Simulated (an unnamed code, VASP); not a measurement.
**MgO2: VASP beside the unnamed code**

INCAR

```
  ALGO = Normal
  EDIFF = 1E-6
  ENCUT = 520
  GGA = PE
  ISIF = 2
  ISMEAR = 0
  LASPH = T
  LCHARG = F
  LREAL = F
  LWAVE = F
  NELM = 100
  PREC = Accurate
  SIGMA = 0.012
```

File KPOINTS:

```
k-points
0
Gamma
  6 6 6
```

Contents of POSCAR:

```
MgO2
1.0
    4.8286124700      0.0000000000      0.0000000000
    0.0000000000      4.8286124700      0.0000000000
    0.0000000000      0.0000000000      4.8286124700
Mg O
4 8
Direct
    0.0000000000      0.0000000000      0.0000000000
    0.5000000000      0.0000000000      0.5000000000
    0.5000000000      0.5000000000      0.0000000000
    0.0000000000      0.5000000000      0.5000000000
    0.5894244400      0.9105755600      0.0894244400
    0.9105755600      0.0894244400      0.5894244400
    0.0894244400      0.5894244400      0.9105755600
    0.4105755600      0.4105755600      0.4105755600
    0.5894244400      0.5894244400      0.5894244400
    0.9105755600      0.4105755600      0.0894244400
    0.0894244400      0.9105755600      0.4105755600
    0.4105755600      0.0894244400      0.9105755600
```

input.yaml

```yaml
crystal:
  lattice:
    - [4.82861247, 0.0, 0.0]
    - [0.0, 4.82861247, 0.0]
    - [0.0, 0.0, 4.82861247]
  atoms:
    - { symbol: Mg, position: [0.0, 0.0, 0.0] }
    - { symbol: Mg, position: [0.5, 0.0, 0.5] }
    - { symbol: Mg, position: [0.5, 0.5, 0.0] }
    - { symbol: Mg, position: [0.0, 0.5, 0.5] }
    - { symbol: O, position: [0.58942444, 0.91057556, 0.08942444] }
    - { symbol: O, position: [0.91057556, 0.08942444, 0.58942444] }
    - { symbol: O, position: [0.08942444, 0.58942444, 0.91057556] }
    - { symbol: O, position: [0.41057556, 0.41057556, 0.41057556] }
    - { symbol: O, position: [0.58942444, 0.58942444, 0.58942444] }
    - { symbol: O, position: [0.91057556, 0.41057556, 0.08942444] }
    - { symbol: O, position: [0.08942444, 0.91057556, 0.41057556] }
    - { symbol: O, position: [0.41057556, 0.08942444, 0.91057556] }
hamiltonian:
  xc: pbe
  pseudopotentials: { kind: paw }
kpoints:
  mp_grid: { grid: [6, 6, 6] }
scf:
  occupations: { method: gaussian, width: 0.012 }
output:
  forces: true
  stress: true
  eigenvalues: true
```

The cell is a database's computed one.

Alike in both runs: task single point; functional PBE; k mesh 6 × 6 × 6; occupations gaussian, width 0.012 eV; no spin polarisation.

```csv
,VASP,unnamed code
version,VASP 6.6.1,unnamed code
potentials or method,"VASP PAW PBE potentials, release 64 (Mg, O)",unnamed-code PAW
plane-wave cutoff (eV),520,420
valence electrons in the cell,56,88
```

The unnamed code gave:

* gap on the k mesh at the Fermi level (eV): 3.98
* least direct gap on the mesh (eV): 4.11
* pressure (GPa): 5.6
* rms of the force components (eV/Å): 0.038

What did VASP give for the same quantities?

gap on the k mesh at the Fermi level (eV): 3.95; least direct gap on the mesh (eV): 4.08; pressure (GPa): 5.3; rms of the force components (eV/Å): 0.041.

Atom by atom the forces differ by 0.079 eV/Å (rms over components). The two sets of potentials don't hold the same shells in valence.

Caveats: the pressure holds a Pulay correction of +0.9 GPa for the finite cutoff (unnamed code). A k mesh can miss the band edges. PBE gaps usually lie below the measured ones, often by a third to a half.

How long it took:

- unnamed code: 2.2 s of wall time on 4 threads of an Arm Neoverse V2, started by `dft run input.yaml --threads 4 --pin off --max-ram 11264MiB --backend cpu --events-out ev --progress --plain --runs-dir out`.

Each run was timed once on a shared host, so it is rough. A run may also have computed things that aren't shown. The unnamed code was a development build.
